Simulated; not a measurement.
**GdIn under compression and expansion**

```cif
data_structure
_symmetry_space_group_name_H-M 'P 1'
_symmetry_Int_Tables_number 1
_cell_length_a 3.7997
_cell_length_b 3.7997
_cell_length_c 3.7997
_cell_angle_alpha 90.000
_cell_angle_beta 90.000
_cell_angle_gamma 90.000
_cell_volume 54.86
loop_
_atom_site_label
_atom_site_type_symbol
_atom_site_fract_x
_atom_site_fract_y
_atom_site_fract_z
_atom_site_occupancy
Gd1 Gd 0.00000 0.00000 0.00000 1
In1 In 0.50000 0.50000 0.50000 1
```

The runs use the primitive cell with vectors (3.800, 0.000, 0.000), (0.000, 3.800, 0.000), (0.000, 0.000, 3.800) Å, to which the k mesh refers.

The cell is the one relaxed in the Materials Project (mp-21005), not relaxed further here; entries there can be hypothetical.

Where the f shell is localised, expect the real compound to differ from this run without U.

The magnetic state is the one reached from the start moments; no search over orders was made, so it needn't be the ground state.

Spin–orbit coupling is left out, though it moves levels of the heavy atoms by tenths of an eV or more.

Methods: DFT, PBEsol, all-electron LAPW, scalar-relativistic; DFT, PBEsol, PAW with the program's default frozen-core files, scalar-relativistic.

For LAPW: a Γ-centred 9×9×9 k mesh, Fermi–Dirac smearing of 0.05 eV, basis error target 1 meV/atom, spin-polarised from start moments Gd1 7 μB. PAW takes a cutoff of 420 eV at this cell (files made with PBE, cores remade for this functional). The runs share mesh, smearing and spin set-up. Plane-wave (PAW) pressures include the program's estimate of the Pulay term.

The cell above is scaled evenly, with fractional coordinates and shape held.

```csv
V/V(cell),V (Å³/atom),"P, LAPW (GPa)","P, PAW (GPa)","moment, LAPW (μB)","free energy over the lowest listed, PAW (meV/atom)"
0.9405,25.797,1.06,1.05,7.19,0.6
0.9700,26.606,-0.77,-0.77,7.20,0.0
1.0000,27.429,-2.36,-2.37,7.20,8.2
1.0300,28.251,-3.70,-3.70,7.20,23.9
1.0600,29.074,?,?,?,?
```

(1) Fill in the row V/V(cell) = 1.0600.

(2) What do Birch–Murnaghan fits to the pressures give?

Answers

(1) P, LAPW (GPa) = -4.81, P, PAW (GPa) = -4.82, moment, LAPW (μB) = 7.20, free energy over the lowest listed, PAW (meV/atom) = 45.8.

(2) LAPW: V0 = 26.25 Å³/atom, B0 = 59 GPa, B0′ = 4.4; PAW: V0 = 26.25 Å³/atom, B0 = 59 GPa, B0′ = 4.4.

Timing: 10 timed runs behind this (inputs of 2 atoms) took 9.7 to 51 s of wall time each (median 28 s), on one thread (processor not recorded). The program was a development build.
